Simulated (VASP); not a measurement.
# MgTe: density of states

MgTe, F-43m (no. 216), 2 atoms in the cell. AM05; PAW potentials Te, Mg (PBE set).

What the run is for: density of states.

## Input

INCAR.step1:
```
SYSTEM = MgTe
  GGA = AM
  ISMEAR = 0
  SIGMA = 0.03
  LWAVE = .FALSE.
  LCHARG = .TRUE.
  NBANDS = 20
  PREC = Accurate
  LASPH = .TRUE.
  LREAL = .FALSE.
  ALGO = Normal
  EDIFF = 1E-6
  NELM = 120
  GGA_COMPAT = .FALSE.
  ENCUT = 450
  EFERMI = MIDGAP
```

INCAR.step2, as INCAR.step1 but for:
```
- ISMEAR = 0
- SIGMA = 0.03
- LCHARG = .TRUE.
+ ISMEAR = -5
+ LCHARG = .FALSE.
+ NEDOS = 4001
+ LORBIT = 11
+ EMIN = -13.943
+ EMAX = 11.057
+ ICHARG = 11
```

KPOINTS.step1:
```
k-points
0
Gamma
  6 6 6
```

KPOINTS.step2:
```
Automatic mesh
0
Gamma
  17 17 17
  0 0 0
```

POSCAR:
```
MgTe
1.0
    0.0000000000      3.2319988239      3.2319988239
    3.2319988239      0.0000000000      3.2319988239
    3.2319988239      3.2319988239      0.0000000000
Te Mg
1 1
Direct
    0.2500000000      0.2500000000      0.2500000000
    0.0000000000      0.0000000000      0.0000000000
```

Commands (each step's output is kept before the next begins):
```
cat potpaw_PBE.64/Te/POTCAR potpaw_PBE.64/Mg/POTCAR > POTCAR
cp INCAR.step1 INCAR
cp KPOINTS.step1 KPOINTS
mpirun -np 1 vasp_std > vasp.out
cp INCAR.step2 INCAR
cp KPOINTS.step2 KPOINTS
mpirun -np 1 vasp_std > vasp.out
```

## Result

- Gap on the mesh (eV): 2.412
- Fermi level (eV): 3.057

Limits: Spin-orbit coupling is off, though it shifts bands of the heavy elements by a tenth of an eV or more.

VASP 6.6.1 took 58 s on 1 core (AMD EPYC 9R45 (Zen 5)), a shared host.
